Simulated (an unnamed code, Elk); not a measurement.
# TiSi₂: Fourier components of the all-electron density

```
Ti Si
1.0
     0.00000    4.11800    4.26150
     2.38650    0.00000    4.26150
     2.38650    4.11800    0.00000
Ti Si
2 4
Direct
  0.75000 0.75000 0.75000
  0.50000 0.50000 0.50000
  0.08300 0.41700 0.08300
  0.41700 0.08300 0.41700
  0.16700 0.83300 0.16700
  0.83300 0.16700 0.83300
```

Atom numbers follow the list: Ti1, Ti2, Si3, Si4, Si5, Si6.

The conventional cell has a = 4.773 Å, b = 8.236 Å, c = 8.523 Å, α = 90.00°, β = 90.00°, γ = 90.00°. Around Ti (atom 1) lie 10 Si at 2.54 to 2.75 Å. Si (atom 3) is surrounded by 5 Ti at 2.54 to 2.75 Å and 5 Si at 2.54 to 2.75 Å.

The cell is COD entry 1010453, as deposited and not checked against the literature; nothing was relaxed. It is an old determination, and later ones may differ.

Computed with DFT, PBE, all-electron APW+lo, Dirac cores, scalar-relativistic bands in Elk 11.2.3 with local patches.

The runs use a Γ-centred 7×7×7 k mesh, Fermi–Dirac smearing of 0.0272 eV, R·Kmax = 7.5 on the mean sphere radius, lmax = 10, no spin polarisation; local orbitals for empty d or f shells were added to the species files; the unnamed code's LAPW agrees with Elk's plain run of this crystal in finding no gap (where the two part, Elk's levels and gaps are left out).

|F| is in electrons for the cell listed above (6 atoms), for atoms at rest (no thermal factor, no anomalous dispersion); h k l refer to that cell's reciprocal vectors, one member of each set of equal d and |F|.

(1) Which of the first 12 sets of reflections (by falling d) are absent or weaker than 0.005 e?

(2) List the first reflections with d and |F|.

(3) What is F(000)?

Answers

(1) 1 1 0, 1 0 1, 0 1 1, 1 2 -1.

(2) 
| h k l | count | d (Å) | sin θ/λ (1/Å) | F modulus (e) |
| --- | --- | --- | --- | --- |
| 1 1 0 | 2 | 4.2615 | 0.117 | 0.00 |
| 1 0 1 | 2 | 4.1180 | 0.121 | 0.00 |
| 0 1 0 | 8 | 3.7164 | 0.135 | 10.07 |
| 0 1 -1 | 4 | 2.9613 | 0.169 | 13.10 |
| 0 1 1 | 2 | 2.3865 | 0.210 | 0.00 |
| 2 2 1 | 8 | 2.3406 | 0.214 | 8.57 |
| 2 1 2 | 8 | 2.2921 | 0.218 | 48.21 |
| 2 2 0 | 2 | 2.1308 | 0.235 | 65.65 |
| 1 0 -1 | 4 | 2.0822 | 0.240 | 65.10 |
| 1 1 2 | 4 | 2.0648 | 0.242 | 11.14 |
| 2 0 2 | 2 | 2.0590 | 0.243 | 11.59 |
| 1 2 -1 | 4 | 1.8924 | 0.264 | 0.00 |

(3) The number of electrons in the cell, 100.

Wall time with 6 atoms in the input: unnamed code, 32 s on 2 threads of Intel Xeon 6975P-C (Granite Rapids). Time covers all that its run computed. The hosts were shared, so times are rough. The unnamed code was a development build.
